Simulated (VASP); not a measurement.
# BAs (F-43m) in VASP: notebook, part 2 of 2

VASP 6.6.1. The steps go on from the part before.

**5. Atomic charges, BLYP+ULG, spin-orbit coupling, no magnetisation**

Contents of INCAR:

```
SYSTEM = BAs
  AGGAC = 1.0
  AGGAX = 1.0
  ALDAC = 0.0
  ALDAX = 1.0
  ALGO = Normal
  EDIFF = 1E-6
  ENCUT = 520
  GGA = B5
  GGA_COMPAT = .FALSE.
  ISIF = 2
  ISMEAR = -1
  IVDW = 3
  LASPH = .TRUE.
  LCHARG = .FALSE.
  LORBIT = 11
  LREAL = .FALSE.
  LSORBIT = .TRUE.
  LWAVE = .FALSE.
  MAGMOM = 0 0 0 0 0 0
  NELM = 100
  PREC = Accurate
  SIGMA = 0.1
```

Contents of KPOINTS:

```
k-points
0
G
  7 7 7
  0 0 0
```

Contents of POSCAR:

```
BAs
1.0
    0.0000000000      2.3885000000      2.3885000000
    2.3885000000      0.0000000000      2.3885000000
    2.3885000000      2.3885000000      0.0000000000
As B
1 1
Direct
    0.7500000000      0.7500000000      0.7500000000
    0.0000000000      0.0000000000      0.0000000000
```

Potentials or basis: VASP PAW PBE potentials, release 64 (As, B).

Command:

```sh
$ cat potpaw_PBE.64/As/POTCAR potpaw_PBE.64/B/POTCAR > POTCAR
$ mpirun -np 1 vasp_ncl > vasp.out
```

OUTCAR:

```text
SYSTEM = BAs
   EDIFF = 1E-6
   ENCUT = 520
   GGA = B5
   ISIF = 2
   ISMEAR = -1
   IVDW = 3
   LASPH = .TRUE.
   LORBIT = 11
   LREAL = .FALSE.
   LSORBIT = .TRUE.
   NELM = 100
   PREC = Accurate
  IVDW =   3

 ion  position               nearest neighbor table
   1  0.750  0.750  0.750-   2 2.07   2 2.07   2 2.07   2 2.07
   2  0.000  0.000  0.000-   1 2.07   1 2.07   1 2.07   1 2.07

  LATTYP: Found a face centered cubic cell.
 ALAT       =     4.7770000000

  Lattice vectors:

 A1 = (   0.0000000000,   2.3885000000,   2.3885000000)
 A2 = (   2.3885000000,   0.0000000000,   2.3885000000)
 A3 = (   2.3885000000,   2.3885000000,   0.0000000000)

Analysis of symmetry for initial positions (statically):
=====================================================================
 Subroutine PRICEL returns:
 Original cell was already a primitive cell.

 Routine SETGRP: Setting up the symmetry group for a
 face centered cubic supercell.

 Subroutine GETGRP returns: Found 24 space group operations
 (whereof 24 operations were pure point group operations)
 out of a pool of 48 trial point group operations.

The static configuration has the point symmetry T_d .

Analysis of symmetry for dynamics (positions and initial velocities):
=====================================================================
 Subroutine PRICEL returns:
 Original cell was already a primitive cell.

 Routine SETGRP: Setting up the symmetry group for a
 face centered cubic supercell.

 Subroutine GETGRP returns: Found 24 space group operations
 (whereof 24 operations were pure point group operations)
 out of a pool of 48 trial point group operations.

The dynamic configuration has the point symmetry T_d .

Analysis of structural, dynamic, and magnetic symmetry:
[... 656 lines left out ...]
 -----------------------------------------------------------------------------------
      3.58275      3.58275      3.58275         0.000000     -0.000000     -0.000000
      0.00000      0.00000      0.00000         0.000000      0.000000      0.000000
 -----------------------------------------------------------------------------------
    total drift:                                0.000000      0.000000      0.000000

  FREE ENERGIE OF THE ION-ELECTRON SYSTEM (eV)
  ---------------------------------------------------
  free  energy   TOTEN  =       -10.6226298149 eV

  energy  without entropy=      -10.6225904032  energy(sigma->0) =      -10.62261011

 Spin-Orbit-Coupling matrix elements

 Ion:    1  E_soc:     -0.0218204
 l=   1
     0.0000000    -0.0036102    -0.0036102
    -0.0036102     0.0000000    -0.0036102
    -0.0036102    -0.0036102     0.0000000
 l=   2
     0.0000000    -0.0000138     0.0000000    -0.0000138    -0.0000127
    -0.0000138     0.0000000    -0.0000095    -0.0000138    -0.0000032
     0.0000000    -0.0000095     0.0000000    -0.0000095     0.0000000
    -0.0000138    -0.0000138    -0.0000095     0.0000000    -0.0000032
    -0.0000127    -0.0000032     0.0000000    -0.0000032     0.0000000
 l=   3
     0.0000000     0.0000000     0.0000000     0.0000000     0.0000000     0.0000000     0.0000000
     0.0000000     0.0000000     0.0000000     0.0000000     0.0000000     0.0000000     0.0000000
     0.0000000     0.0000000     0.0000000     0.0000000     0.0000000     0.0000000     0.0000000
     0.0000000     0.0000000     0.0000000     0.0000000     0.0000000     0.0000000     0.0000000
     0.0000000     0.0000000     0.0000000     0.0000000     0.0000000     0.0000000     0.0000000
     0.0000000     0.0000000     0.0000000     0.0000000     0.0000000     0.0000000     0.0000000
     0.0000000     0.0000000     0.0000000     0.0000000     0.0000000     0.0000000     0.0000000

 Ion:    2  E_soc:     -0.0000099
 l=   1
     0.0000000    -0.0000016    -0.0000016
    -0.0000016     0.0000000    -0.0000016
    -0.0000016    -0.0000016     0.0000000
 l=   2
     0.0000000     0.0000000     0.0000000     0.0000000     0.0000000
     0.0000000     0.0000000     0.0000000     0.0000000     0.0000000
     0.0000000     0.0000000     0.0000000     0.0000000     0.0000000
     0.0000000     0.0000000     0.0000000     0.0000000     0.0000000
     0.0000000     0.0000000     0.0000000     0.0000000     0.0000000
 l=   3
     0.0000000     0.0000000     0.0000000     0.0000000     0.0000000     0.0000000     0.0000000
     0.0000000     0.0000000     0.0000000     0.0000000     0.0000000     0.0000000     0.0000000
     0.0000000     0.0000000     0.0000000     0.0000000     0.0000000     0.0000000     0.0000000
     0.0000000     0.0000000     0.0000000     0.0000000     0.0000000     0.0000000     0.0000000
     0.0000000     0.0000000     0.0000000     0.0000000     0.0000000     0.0000000     0.0000000
     0.0000000     0.0000000     0.0000000     0.0000000     0.0000000     0.0000000     0.0000000
     0.0000000     0.0000000     0.0000000     0.0000000     0.0000000     0.0000000     0.0000000

 total charge

# of ion       s       p       d       tot
------------------------------------------
    1        1.183   1.683   0.088   2.954
    2        0.659   1.197   0.000   1.856
--------------------------------------------------
tot          1.842   2.880   0.088   4.810

 magnetization (x)

# of ion       s       p       d       tot
------------------------------------------
    1        0.000  -0.000   0.000  -0.000
    2        0.000   0.000   0.000   0.000
--------------------------------------------------
tot          0.000   0.000   0.000   0.000

 magnetization (y)

# of ion       s       p       d       tot
------------------------------------------
    1        0.000  -0.000   0.000  -0.000
    2        0.000   0.000   0.000   0.000
--------------------------------------------------
tot          0.000   0.000   0.000   0.000

 magnetization (z)

# of ion       s       p       d       tot
------------------------------------------
    1        0.000   0.000  -0.000   0.000
    2       -0.000  -0.000   0.000  -0.000
--------------------------------------------------
tot         -0.000  -0.000  -0.000  -0.000
```

Run time: 78 s. Hardware: 1 thread of Intel Xeon Platinum 8488C (Sapphire Rapids), shared host; peak memory 0.24 GiB.

Results:

```
Free energy                                           : -10.6226 eV
Pressure                                              : 5.1 GPa
Valence electrons inside the program's atomic spheres : As 2.95; B 1.86
Dispersion energy per atom                            : -0.297 eV
```

Caveat: the PAW data sets were made with another functional, which shifts forces and pressure a little.

**6. Relaxation of the atoms, RPBE+D3(BJ), spin-orbit coupling, no magnetisation (cell strained at random at fixed volume)**

Contents of INCAR:

```
PREC = Accurate ; ENCUT = 520
EDIFF = 1E-6 ; ISMEAR = 0
SIGMA = 0.01 ; LREAL = F
LASPH = T ; NELM = 80
ALGO = Normal ; ISIF = 2
LWAVE = F ; LCHARG = F
MAGMOM = 0 0 0 0 0 0 ; LORBIT = 11
LSORBIT = T ; GGA_COMPAT = F
GGA = RP ; IVDW = 12
IBRION = 2 ; NSW = 40
EDIFFG = -0.01
```

Contents of KPOINTS:

```
Automatic mesh
0
Gamma
  7 7 7
```

Contents of POSCAR:

```
BAs
1.0
    0.0003230000      2.3421620000      2.3125360000
    2.4066060000     -0.1215960000      2.4344540000
    2.3167910000      2.3742650000     -0.0317800000
As B
1 1
Selective dynamics
Direct
    0.7500000000      0.7500000000      0.7500000000  F F F
    0.0000000000      0.0000000000      0.0000000000  T T T
```

Potentials or basis: VASP PAW PBE potentials, release 64 (As, B).

Command:

```sh
$ cat potpaw_PBE.64/As/POTCAR potpaw_PBE.64/B/POTCAR > POTCAR
$ mpirun -np 1 vasp_ncl > vasp.out
```

OUTCAR:

```text
PREC = Accurate
   ENCUT = 520
   EDIFF = 1E-6
   ISMEAR = 0
   LREAL = F
   LASPH = T
   NELM = 80
   ISIF = 2
   LORBIT = 11
   LSORBIT = T
   GGA = RP
   IVDW = 12
   IBRION = 2
   NSW = 40
   EDIFFG = -0.01
 IVDW          = 12

 ion  position               nearest neighbor table
   1  0.750  0.750  0.750-   2 2.03   2 2.03   2 2.06   2 2.17
   2  0.000  0.000  0.000-   1 2.03   1 2.03   1 2.06   1 2.17

  LATTYP: Found a triclinic cell.
 ALAT       =     3.3174786806
 B/A-ratio  =     1.4242086020
 C/A-ratio  =     0.9921496169
 COS(alpha) =     0.0000235234
 COS(beta)  =     0.5026133748
 COS(gamma) =     0.6843679078

  Lattice vectors:

 A1 = (  -2.3167910000,  -2.3742650000,   0.0317800000)
 A2 = (  -4.7230740000,   0.0894930000,  -0.0901380000)
 A3 = (  -0.0003230000,  -2.3421620000,  -2.3125360000)

Analysis of symmetry for initial positions (statically):
=====================================================================
 Subroutine PRICEL returns:
 Original cell was already a primitive cell.

 Routine SETGRP: Setting up the symmetry group for a
 triclinic supercell.

 Subroutine GETGRP returns: Found  1 space group operations
 (whereof  1 operations were pure point group operations)
 out of a pool of  2 trial point group operations.

The static configuration has the point symmetry C_1 .

Analysis of symmetry for dynamics (positions and initial velocities):
=====================================================================
 Subroutine PRICEL returns:
 Original cell was already a primitive cell.

 Routine SETGRP: Setting up the symmetry group for a
 triclinic supercell.

 Subroutine GETGRP returns: Found  1 space group operations
 (whereof  1 operations were pure point group operations)
 out of a pool of  2 trial point group operations.

[... 334 lines left out ...]
      6       6.3826      1.00000
[... 433 lines left out ...]
      3       1.1998      1.00000
      4       1.2225      1.00000
      5       4.2677      1.00000
      6       4.3390      1.00000
[... 8 lines left out ...]
     15      12.8812      0.00000
     16      13.0008      0.00000

 [... further k-points ...]

------------------------ aborting loop because EDIFF is reached ----------------------------------------

 Edisp (eV)   -2.46388

 E8    (eV) :    -1.4085
[... 25 lines left out ...]
  FREE ENERGIE OF THE ION-ELECTRON SYSTEM (eV)
  ---------------------------------------------------
  free  energy   TOTEN  =       -13.1024390932 eV

  energy  without entropy=      -13.1024390932  energy(sigma->0) =      -13.10243909

 reached required accuracy - stopping structural energy minimisation

 Spin-Orbit-Coupling matrix elements

 Ion:    1  E_soc:     -0.0211461
 l=   1
     0.0000000    -0.0034880    -0.0034961
    -0.0034880     0.0000000    -0.0035099
    -0.0034961    -0.0035099     0.0000000
 l=   2
     0.0000000    -0.0000137     0.0000000    -0.0000131    -0.0000129
    -0.0000137     0.0000000    -0.0000098    -0.0000134    -0.0000033
     0.0000000    -0.0000098     0.0000000    -0.0000096     0.0000000
    -0.0000131    -0.0000134    -0.0000096     0.0000000    -0.0000032
    -0.0000129    -0.0000033     0.0000000    -0.0000032     0.0000000
 l=   3
     0.0000000     0.0000000     0.0000000     0.0000000     0.0000000     0.0000000     0.0000000
     0.0000000     0.0000000     0.0000000     0.0000000     0.0000000     0.0000000     0.0000000
     0.0000000     0.0000000     0.0000000     0.0000000     0.0000000     0.0000000     0.0000000
     0.0000000     0.0000000     0.0000000     0.0000000     0.0000000     0.0000000     0.0000000
     0.0000000     0.0000000     0.0000000     0.0000000     0.0000000     0.0000000     0.0000000
     0.0000000     0.0000000     0.0000000     0.0000000     0.0000000     0.0000000     0.0000000
     0.0000000     0.0000000     0.0000000     0.0000000     0.0000000     0.0000000     0.0000000

 Ion:    2  E_soc:     -0.0000091
 l=   1
     0.0000000    -0.0000014    -0.0000015
    -0.0000014     0.0000000    -0.0000016
    -0.0000015    -0.0000016     0.0000000
 l=   2
     0.0000000     0.0000000     0.0000000     0.0000000     0.0000000
     0.0000000     0.0000000     0.0000000     0.0000000     0.0000000
     0.0000000     0.0000000     0.0000000     0.0000000     0.0000000
     0.0000000     0.0000000     0.0000000     0.0000000     0.0000000
     0.0000000     0.0000000     0.0000000     0.0000000     0.0000000
 l=   3
     0.0000000     0.0000000     0.0000000     0.0000000     0.0000000     0.0000000     0.0000000
     0.0000000     0.0000000     0.0000000     0.0000000     0.0000000     0.0000000     0.0000000
     0.0000000     0.0000000     0.0000000     0.0000000     0.0000000     0.0000000     0.0000000
     0.0000000     0.0000000     0.0000000     0.0000000     0.0000000     0.0000000     0.0000000
     0.0000000     0.0000000     0.0000000     0.0000000     0.0000000     0.0000000     0.0000000
     0.0000000     0.0000000     0.0000000     0.0000000     0.0000000     0.0000000     0.0000000
     0.0000000     0.0000000     0.0000000     0.0000000     0.0000000     0.0000000     0.0000000

 total charge

# of ion       s       p       d       tot
------------------------------------------
    1        1.169   1.663   0.090   2.922
    2        0.665   1.179   0.000   1.845
--------------------------------------------------
tot          1.835   2.842   0.090   4.766

 magnetization (x)

# of ion       s       p       d       tot
------------------------------------------
    1        0.000  -0.000  -0.000   0.000
    2       -0.000  -0.000   0.000  -0.000
--------------------------------------------------
tot         -0.000  -0.000  -0.000  -0.000

 magnetization (y)

# of ion       s       p       d       tot
------------------------------------------
    1       -0.000  -0.000   0.000  -0.000
    2        0.000   0.000   0.000   0.000
--------------------------------------------------
tot          0.000   0.000   0.000   0.000

 magnetization (z)

# of ion       s       p       d       tot
------------------------------------------
    1        0.000  -0.000  -0.000   0.000
    2       -0.000  -0.000   0.000  -0.000
--------------------------------------------------
tot         -0.000  -0.000  -0.000  -0.000
```

It took 12 min on 1 thread of Intel Xeon Platinum 8488C (Sapphire Rapids), shared host; peak memory 0.4 GiB.

Results:

```yaml
Free_energy: -13.1024 eV
Energy_gained_by_relaxing: 4.6 meV/atom
Ionic_steps: 4
Pressure_after_relaxing: -12.2 GPa
Valence_electrons_inside_the_program's_atomic_spheres: As 2.92; B 1.84
Dispersion_energy_per_atom: -1.232 eV
```

Stress tensor (GPa, compression positive):
```
-10.17   5.45  -5.67
  5.45 -14.48   9.04
 -5.67   9.04 -11.88
```

Step by step:
| step | energy change (eV) | largest force (eV/Å) | pressure (GPa) |
| --- | --- | --- | --- |
| 1 | 0.0000 | 0.5277 | -11.57 |
| 2 | -0.0085 | 0.1485 | -12.02 |
| 3 | -0.0092 | 0.0606 | -12.16 |
| 4 | -0.0093 | 0.0086 | -12.18 |

Final structure:
```
As B
1.0
     0.00032    2.34216    2.31254
     2.40661   -0.12160    2.43445
     2.31679    2.37426   -0.03178
As B
1 1
Direct
  0.75000 0.75000 0.75000
  0.99397 0.01137 0.00079
```

Caveat: the PAW data sets were made with another functional, which shifts forces and pressure a little.

**7. The reference run**

An earlier run on the cell as given: functional PBE; potentials or basis VASP PAW PBE potentials, release 64 (As, B); cutoff 520 eV; k mesh 10 × 10 × 10; occupations fermi-dirac, width 0.05 eV; no spin polarisation.

- Pressure: 3.4 GPa
- Band gap on the k mesh: 1.18 eV, indirect (least direct gap 3.28 eV)

**8. Overview**

```tsv
task	level	potentials or basis	spin	cell	k mesh	cutoff (eV)	smearing	gap on the mesh (eV)	pressure (GPa)	relaxed volume (Å³/atom)
relaxation of cell and atoms	revPBE	VASP PAW PBE potentials, release 64 (As, B)	off	relaxed	10 × 10 × 10	600	fermi-dirac 0.05 eV	1.24	0.0	14.17
relaxation of cell and atoms	BLYP	VASP PAW PBE potentials, release 64 (As, B)	off	relaxed	10 × 10 × 10	600	fermi-dirac 0.05 eV	1.45	0.0	14.54
relaxation of the atoms	revPBE	VASP PAW PBE potentials, release 64 (As, B_h)	off	atoms relaxed from: atoms moved at random, drawn with an rms of 0.02 Å	10 × 10 × 10	900	gaussian 0.01 eV	1.20	5.3	-
atomic charges	BLYP+ULG	VASP PAW PBE potentials, release 64 (As, B)	SOC, no magnetisation	as given	7 × 7 × 7	520	fermi-dirac 0.1 eV	-	5.1	-
relaxation of the atoms	RPBE+D3(BJ)	VASP PAW PBE potentials, release 64 (As, B)	SOC, no magnetisation	atoms relaxed from: cell strained at random at fixed volume	7 × 7 × 7	520	gaussian 0.01 eV	-	-12.2	-
single point	PBE	VASP PAW PBE potentials, release 64 (As, B)	off	as given	10 × 10 × 10	520	fermi-dirac 0.05 eV	1.18	3.4	-
```

Caveats: the PAW data sets were made with another functional, which shifts forces and pressure a little (some runs).

Total energies depend on the potentials used, so only differences within one code and one set of settings carry meaning.
